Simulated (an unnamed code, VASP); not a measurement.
**BeH2O2 (Behoite (deuterated)): VASP beside the unnamed code**

INCAR

```
  PREC = Accurate
  ENCUT = 520
  EDIFF = 1E-8
  ISMEAR = -1
  SIGMA = 0.02
  LREAL = Auto
  LASPH = T
  NELM = 80
  ALGO = Fast
  ISIF = 2
  LWAVE = F
  LCHARG = F
  GGA = PE
  LEFG = T
  NBANDS = 48
```

Contents of KPOINTS:

```
regular mesh
0
Gamma
  5 5 4
```

The input POSCAR:

```
BeH2O2
1.0
    4.5259000000      0.0000000000      0.0000000000
    0.0000000000      4.6314000000      0.0000000000
    0.0000000000      0.0000000000      7.0193000000
Be H O
4 8 8
Direct
    0.0340000000      0.7046000000      0.6274000000
    0.4660000000      0.2954000000      0.1274000000
    0.5340000000      0.7954000000      0.3726000000
    0.9660000000      0.2046000000      0.8726000000
    0.2740000000      0.0940000000      0.5640000000
    0.2260000000      0.9060000000      0.0640000000
    0.7740000000      0.4060000000      0.4360000000
    0.7260000000      0.5940000000      0.9360000000
    0.3520000000      0.4270000000      0.7786000000
    0.1480000000      0.5730000000      0.2786000000
    0.8520000000      0.0730000000      0.2214000000
    0.6480000000      0.9270000000      0.7214000000
    0.1892000000      0.1081000000      0.0450000000
    0.3108000000      0.8919000000      0.5450000000
    0.6892000000      0.3919000000      0.9550000000
    0.8108000000      0.6081000000      0.4550000000
    0.1527000000      0.4120000000      0.7276000000
    0.3473000000      0.5880000000      0.2276000000
    0.6527000000      0.0880000000      0.2724000000
    0.8473000000      0.9120000000      0.7724000000
```

Input for the unnamed code:

```yaml
crystal:
  lattice:
    - [4.5259, 0.0, 0.0]
    - [0.0, 4.6314, 0.0]
    - [0.0, 0.0, 7.0193]
  atoms:
    - { symbol: Be, position: [0.034, 0.7046, 0.6274] }
    - { symbol: Be, position: [0.466, 0.2954, 0.1274] }
    - { symbol: Be, position: [0.534, 0.7954, 0.3726] }
    - { symbol: Be, position: [0.966, 0.2046, 0.8726] }
    - { symbol: H, position: [0.274, 0.094, 0.564] }
    - { symbol: H, position: [0.226, 0.906, 0.064] }
    - { symbol: H, position: [0.774, 0.406, 0.436] }
    - { symbol: H, position: [0.726, 0.594, 0.936] }
    - { symbol: H, position: [0.352, 0.427, 0.7786] }
    - { symbol: H, position: [0.148, 0.573, 0.2786] }
    - { symbol: H, position: [0.852, 0.073, 0.2214] }
    - { symbol: H, position: [0.648, 0.927, 0.7214] }
    - { symbol: O, position: [0.1892, 0.1081, 0.045] }
    - { symbol: O, position: [0.3108, 0.8919, 0.545] }
    - { symbol: O, position: [0.6892, 0.3919, 0.955] }
    - { symbol: O, position: [0.8108, 0.6081, 0.455] }
    - { symbol: O, position: [0.1527, 0.412, 0.7276] }
    - { symbol: O, position: [0.3473, 0.588, 0.2276] }
    - { symbol: O, position: [0.6527, 0.088, 0.2724] }
    - { symbol: O, position: [0.8473, 0.912, 0.7724] }
kpoints:
  mp_grid: { grid: [5, 5, 4] }
scf:
  occupations: { method: fermi_dirac, width: 0.02 }
hamiltonian:
  xc: pbe
  pseudopotentials: { kind: paw }
output:
  forces: true
  stress: true
  populations: true
  efg:
    quadrupole_moments_barn: { Be: 0.05288, H: 0.00285783, O: -0.02558 }
    contact_densities: true
```

Alike in both runs: task electric field gradients; functional PBE; k mesh 5 × 5 × 4; occupations fermi-dirac, width 0.02 eV; no spin polarisation.

```csv
,VASP,unnamed code
version,VASP 6.6.1,unnamed code
potentials or method,"VASP PAW PBE potentials, release 64 (Be, H, O)","plane-wave PAW, scalar-relativistic"
plane-wave cutoff (eV),520,420
valence electrons in the cell,64,64
```

```tsv
	VASP	unnamed code	unnamed code less VASP
gap on the k mesh at the Fermi level (eV)	5.52	5.53	+0.015
pressure (GPa)	4.9	4.8	-0.17
largest component of the traceless stress (GPa)	2.35	2.12	-0.228
rms of the force components (eV/Å)	0.396	0.347	-0.0486
Vzz of the field gradient on the site that differs most (V/Å²)	104.5	106.3	+1.83
```

Atom by atom the forces differ by 0.055 eV/Å (rms over components).

Caveats: an odd mesh through Γ misses points on the zone boundary, where band edges often lie; forces of over 1 eV/Å show positions far from the minimum, so gaps and moduli don't describe the material at rest. Expect the measured gap to be larger: semilocal functionals such as PBE lack the derivative discontinuity.

Cost of the runs:

|  | VASP | unnamed code |
| --- | --- | --- |
| wall time | not given | 35 s |
| run on | 1 core | 1 thread |
| processor | Intel Xeon Platinum 8375C (Ice Lake) | Arm Neoverse V1 |
| launch command | `mpirun -np 1 vasp_std > vasp.out` | `dft run input.yaml --threads 1 --pin off --max-ram 2560MiB --backend cpu --events-out ev --progress --plain --runs-dir out` |

Each run was timed once on a shared host, so it is rough. A run may also have computed things that aren't shown. The unnamed code was a development build.
